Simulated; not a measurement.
**Sc2BC2: levels along high-symmetry lines**

```
Sc B C
1.0
    -1.66295    1.66295    5.33705
     1.66295   -1.66295    5.33705
     1.66295    1.66295   -5.33705
Sc B C
2 1 2
Direct
  0.34759 0.34759 0.00000
  0.65241 0.65241 0.00000
  0.00000 0.00000 0.00000
  0.13816 0.13816 0.00000
  0.86184 0.86184 0.00000
```

Atom numbers follow the list: Sc1, Sc2, B3, C4, C5.

The conventional cell has a = 3.326 Å, b = 3.326 Å, c = 10.674 Å, α = 90.00°, β = 90.00°, γ = 90.00°. Around Sc (atom 1) lie 5 C at 2.24 to 2.36 Å. B (atom 3) has 2 C at 1.47 Å as nearest neighbours. C (atom 4) has 1 B at 1.47 Å as nearest neighbours.

The cell is COD entry 1521920, as deposited and not checked against the literature; nothing was relaxed.

Spin polarisation is left out, and whether a magnetic state lies lower isn't shown here.

Theory: DFT, PBE, all-electron LAPW, scalar-relativistic.

Sampling and basis: a Γ-centred 9×9×12 k mesh, Fermi–Dirac smearing of 0.08 eV, basis error target 1 meV/atom, no spin polarisation; this mesh doesn't keep the crystal's whole symmetry, which leaves small spurious terms.

Points in fractions of the reciprocal vectors of this cell: Γ (0, 0, 0), X (0, 0, 0.5), P (0.25, 0.25, 0.25), N (0, 0.5, 0), M (0.5, 0.5, -0.5), S (0.274, 0.726, -0.274), S0 (-0.274, 0.274, 0.274). The path joins them by straight lines in the order Γ–X–P–N–Γ–M–S–S0–Γ; legs that retrace an earlier one aren't tabulated. Energies are in eV from the Fermi level.

Question: Is there a gap?

Answer: none: with an odd electron count and no spin polarisation the bands can't all be full, a metal in this set-up (spin order or a larger cell could open a gap).

Question: List the levels between -14 and 1.5 eV at the symmetry points.

Answer: 
Γ: -12.96, -11.16, -5.80, -3.09, -2.03 (×2), -0.04 (×3), 0.43, 1.05
X: -11.67, -10.72, -4.42, -4.38, -4.33, -3.17, -2.35, -1.37, -1.05, 1.12
P: -11.67, -10.73, -4.40 (×2), -4.26, -3.28, -2.07 (×2), 0.14 (×2)
N: -11.73, -10.46, -5.80, -5.08, -3.40, -3.33, -3.04, -1.91, -0.37
M: -12.56, -11.65, -5.19, -4.37, -1.88 (×2), -0.36, 0.27 (×2), 1.34 (×2)
S: -11.73, -10.52, -5.86, -4.42, -4.40, -3.01, -2.79, -1.87, -0.42
S0: -11.73, -10.52, -5.86, -4.42, -4.40, -3.01, -2.79, -1.87, -0.42

Timing: the run behind this (5 atoms in its input) took 5 min on 2 threads (processor not recorded). The program was a development build.
